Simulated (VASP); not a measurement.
# ZnO: energy and pressure at two fixed cells

ZnO, P1 (no. 1), 4 atoms in the cell. RevTPSS; PAW potentials Zn, O (PBE set).

Second cell: the displaced cell, volume scaled by 1.03.

## Input

INCAR:
```
SYSTEM = ZnO
ADDGRID = .TRUE.
ALGO = Normal
EDIFF = 1E-7
ENCUT = 1200
GGA_COMPAT = .FALSE.
ISIF = 2
ISMEAR = 0
KPAR = 4
LASPH = .TRUE.
LCHARG = .FALSE.
LMAXTAU = 8
LMIXTAU = .TRUE.
LREAL = .FALSE.
LWAVE = .FALSE.
METAGGA = RTPSS
NBANDS = 26
NELM = 150
PREC = Accurate
SIGMA = 0.02
```

KPOINTS:
```
Automatic mesh
0
Gamma
  6 6 4
  0 0 0
```

POSCAR.step1:
```
ZnO
1.0
    3.2814814587      0.0000000000      0.0000000000
   -1.6407407294      2.8418463053      0.0000000000
    0.0000000000      0.0000000000      5.2572540255
Zn O
2 2
Direct
    0.6666666700      0.3333333300      0.0000000000
    0.3333333300      0.6666666700      0.5000000000
    0.3333333300      0.6666666700      0.8790100000
    0.6748145500      0.3414812200      0.3871578800
```

POSCAR.step2:
```
ZnO
1.0
    3.2493080000      0.0000000000      0.0000000000
   -1.6246540000      2.8139832727      0.0000000000
    0.0000000000      0.0000000000      5.2057090000
Zn O
2 2
Direct
    0.6666666700      0.3333333300      0.0000000000
    0.3333333300      0.6666666700      0.5000000000
    0.3333333300      0.6666666700      0.8790100000
    0.6748145500      0.3414812200      0.3871578800
```

Commands (each step's output is kept before the next begins):
```
cat potpaw_PBE.64/Zn/POTCAR potpaw_PBE.64/O/POTCAR > POTCAR
cp POSCAR.step1 POSCAR
mpirun -np 4 vasp_std > vasp.out
rm WAVECAR CHG
cp POSCAR.step2 POSCAR
mpirun -np 4 vasp_std > vasp.out
```

## Result

- Energy of the cell in POSCAR.step1 less that of the cell in POSCAR.step2 (eV/atom): -0.0001
- Pressure on the cell in POSCAR.step2 (GPa): 1.4
- Gap of the cell in POSCAR.step2 on the mesh (eV): 0.69

POSCAR.step1 is the displaced cell, volume scaled by 1.03; POSCAR.step2 is the given cell with its last atom moved by 0.05 A along a1+a2+a3, and the other values belong to it.

Limits: One atom is displaced by 0.05 Å on purpose; pressure, forces and gap belong to that cell (POSCAR.step2), and the energy difference is that of POSCAR.step1 less this one; the gap is that of the mesh's own k points, so odd and even meshes can disagree.

VASP 6.6.1 took 836 s on 4 cores (Intel Xeon 6975P-C (Granite Rapids)), a shared host.
